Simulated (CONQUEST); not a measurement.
**KNbO3 under changes of volume**

One of the cells (12.976 Å³/atom); the others are scaled copies at fixed shape and fractional positions:

```xyz
5
Lattice="3.9960 0.0000 0.0000 0.0000 3.9960 0.0000 0.0000 0.0000 4.0630" Properties=species:S:1:pos:R:3 pbc="T T T"
Nb    1.9980    1.9980    2.0315
K     0.0000    0.0000    3.9899
O     1.9980    0.0000    1.8690
O     0.0000    1.9980    1.8690
O     1.9980    1.9980    3.8842
```

Measurements of this composition are mostly on another form, of space group No. 38.

* Program: CONQUEST 1.3
* Functional: PBEsol
* Potentials or basis: PseudoDojo NC PBEsol, DZP, grid of 48 × 48 × 48 points
* k mesh: 7 × 7 × 7
* Occupations: fermi-dirac, width 0.05 eV
* Spin: no spin polarisation

```csv
volume (Å³/atom),energy over the lowest point (meV/atom),pressure (GPa),gap on the mesh (eV),largest force (eV/Å)
12.197,34.76,14.2,1.47,1.639
12.457,?,?,?,?
12.716,5.04,5.0,1.39,0.924
12.976,0.00,1.1,1.36,0.600
13.235,1.43,-2.8,1.32,0.307
13.495,8.45,-5.8,1.29,0.114
13.754,20.09,-8.4,1.25,0.251
```

Task: What does the run at 12.457 Å³/atom give?

Result: Energy over the lowest point 16.21 meV/atom; pressure 9.0 GPa; gap on the mesh 1.43 eV; largest force 1.271 eV/Å.

Worked out: A Birch-Murnaghan fit of order 3 (a polynomial in V^(-2/3)) to the other rows has its minimum at 13.05 Å³/atom with B0 = V·E''(V) = 183 GPa and B' = 3.4 at fixed shape and positions, which overstates the stiffness. It gives 16.21 meV/atom at 12.457 Å³/atom, against the run's 16.21, and -dE/dV = 9.1 GPa, against 9.0. A straight line through the other rows of the gap, of slope -1.81 eV per unit of ln V, gives 1.43 eV, against the run's 1.43.

Energies are extrapolated to zero smearing.

Caveats: an odd mesh through Γ misses points on the zone boundary, where band edges often lie; the basis of atomic orbitals isn't converged, which shifts pressures, moduli and gaps; forces of over 1 eV/Å show positions far from the minimum, so gaps and moduli don't describe the material at rest (some runs). Spin-orbit coupling on Nb is left out.

Time and hardware: 7 timed runs behind this (PBEsol equation of state) needed 3.5 to 3.7 min of wall time each (median 3.6 min), on one thread of AMD EPYC 9R45 (Zen 5). Launch command: `OMP_NUM_THREADS=1 Conquest`. The hosts were shared, so the times are rough.
